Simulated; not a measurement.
**Stiffness of YN from strained cells**

```xyz
2
Lattice="0.0000 2.4385 2.4385 2.4385 0.0000 2.4385 2.4385 2.4385 0.0000" Properties=species:S:1:pos:R:3 pbc="T T T"
Y     0.0000    0.0000    0.0000
N     2.4385    2.4385    2.4385
```

Atoms are numbered in the order listed.

Conventional cell: a = 4.877 Å, b = 4.877 Å, c = 4.877 Å, α = 90.00°, β = 90.00°, γ = 90.00°. Y (atom 1) has 6 N at 2.44 Å as nearest neighbours. N (atom 2) is surrounded by 6 Y at 2.44 Å.

The cell is COD entry 9008768, as deposited and not checked against the literature; nothing was relaxed.

Computed with DFT, PBE, all-electron LAPW, scalar-relativistic.

Settings: a Γ-centred 11×11×11 k mesh, Fermi–Dirac smearing of 0.03 eV, basis error target 1 meV/atom, no spin polarisation.

The unstrained cell is at 2.96 GPa. Large strains and very small stresses are left out. Each strain is applied once, with fractional coordinates held (clamped ions), and σ below is the change of stress, positive in tension. One finite strain gives stress–strain coefficients at this pressure with an error of the order of the strain times third-order constants, a few per cent for each per cent of strain.

(1) With z strained by +2 % at fixed volume, the run gives σzz − σxx = 7.24 GPa and εzz − εxx = 0.0299. Which stiffness follows?

(2) Scaling the volume by 0.9750 and 1.0250 gives 7.54 GPa and -1.06 GPa. Combine this with the best C11 − C12 to estimate C11 and C12.

Results:

(1) C11 − C12 = (σzz − σxx)/(εzz − εxx) = 242 GPa.

(2) B = −ΔP/Δln V = 171.9 GPa = (C11 + 2 C12)/3; with C11 − C12 = 242.4 GPa, C11 = B + (2/3)(C11 − C12) = 334 GPa and C12 = B − (C11 − C12)/3 = 91 GPa.

Timing: 4 timed runs behind this (inputs of 2 atoms) took 5.8 to 15 s of wall time each, on one thread (processor not recorded). The program was a development build.
